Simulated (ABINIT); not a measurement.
Input of an ABINIT 10.8.3 (patched build) run:

File run.abi:

```
# Datasets: ground state, then fixed potential
ndtset 2

# Pseudopotentials
pp_dirpath "./"
pseudos "Hf.GGA_PBE-JTH.xml, Pd.GGA_PBE-JTH.xml"

# Structure
acell 3.30558441 3.30558441 3.30558441 Angstrom
rprim
     1.0000000000     0.0000000000     0.0000000000
     0.0000000000     1.0000000000     0.0000000000
     0.0000000000     0.0000000000     1.0000000000
ntypat 2
znucl 72 46
natom 2
typat 1 2
xred
     0.0000000000     0.0000000000     0.0000000000
     0.5000000000     0.5000000000     0.5000000000

# Plane-wave basis
ecut 23.0
pawecutdg 45.0

# Exchange and correlation
ixc -109134

# Bands and occupations
occopt 3
tsmear 0.00183747

# SCF cycle
nstep 100

# Output
iomode 3
prtwf 0
prteig 0
prtebands 0
enunit 1
prtden1 1
prtvha1 1
prtvclmb1 1
prtpot1 1

# Dataset 1
kptopt1 1
ngkpt1 8 8 8
nshiftk1 1
shiftk1 0.0 0.0 0.0
nband1 19
tolvrs1 1.0e-9

# Dataset 2: bands along G-X-M-G-R-X
iscf2 -2
getden2 1
nband2 23
nbdbuf2 2
tolwfr2 1.0e-12
kptopt2 -5
ndivsm2 5
prteig2 1
prtvol2 -3
kptbounds2
     0.0000000000     0.0000000000     0.0000000000
     0.0000000000     0.5000000000     0.0000000000
     0.5000000000     0.5000000000     0.0000000000
     0.0000000000     0.0000000000     0.0000000000
     0.5000000000     0.5000000000     0.5000000000
     0.0000000000     0.5000000000     0.0000000000
```

Potentials or basis: JTH PAW PBE v2.0.

Launch:

```console
$ abinit run.abi > log 2>&1
```

Problem. What does it give for the pressure?

Solution. 2.7 GPa.

Problem. Estimate the band gap on the k mesh.

Solution. None (metal or under the smearing width).

Levels at the corners of the path, in eV from the Fermi level:
```tsv
point	band 11	band 12	band 13	band 14	band 15	band 16	band 17	band 18	band 19	band 20
Γ	-5.18	-3.18	-3.18	-3.18	0.83	0.83	4.51	4.51	4.51	7.39
X	-4.16	-3.35	-3.35	-2.83	-0.91	-0.85	1.15	1.15	3.72	5.40
M	-4.09	-4.09	-2.16	-1.06	0.60	0.60	1.41	3.96	3.96	5.32
Γ	-5.18	-3.18	-3.18	-3.18	0.83	0.83	4.51	4.51	4.51	7.39
R	-4.09	-2.12	-2.12	-2.03	-2.03	-2.03	4.88	5.49	5.49	7.83
X	-4.16	-3.35	-3.35	-2.83	-0.91	-0.85	1.15	1.15	3.72	5.40
```

Caveat: the PAW data sets were made with another functional, which shifts forces and pressure a little; spin-orbit coupling is left out, which moves the levels of the heavy elements.

Run time: the PW91 band structure behind this (2 atoms in its input) took 1.9 min (wall time) on one thread of Arm Neoverse V1. The host was shared with other jobs.
